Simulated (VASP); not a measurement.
# Mössbauer parameters in VASP: time against k mesh

VASP 6.6.1, PBE. In each row only this setting changes. Both runs of a row used the same kind of processor and as many cores (2 or 4) on a shared host; rows can differ in both.

| Material | Atoms | k mesh, loosest | Irreducible k points | Time (s) | k mesh, tightest | Irreducible k points | Time (s) | Ratio |
|---|---|---|---|---|---|---|---|---|
| FeO (Fm-3m) | 2 | 3 × 3 × 3 | 4 | 15 | 10 × 10 × 10 | 47 | 22 | 1.5 |
| SnO₂ (P4_2/mnm) | 6 | 3 × 3 × 4 | 9 | 3.4 | 10 × 10 × 15 | 168 | 24 | 7.0 |
| SnS₂ (P-3m1) | 3 | 2 × 2 × 2 | 4 | 3.4 | 17 × 17 × 9 | 261 | 25 | 7.3 |
| SnSe₂ (P-3m1) | 3 | 5 × 5 × 3 | 12 | 3.9 | 16 × 16 × 9 | 234 | 30 | 7.8 |
| AlFe (Pm-3m) | 2 | 7 × 7 × 7 | 20 | 24 | 22 × 22 × 22 | 364 | 36 | 1.5 |

The tightest run takes 1.5 to 7.8 times as long as the loosest, 7.0 times in the median. These times include fixed costs, such as the start and steps that the setting doesn't touch.

Hardware for the timed run behind this: 2 MPI ranks of Intel Xeon 6975P-C (Granite Rapids). The machine was shared with other jobs.
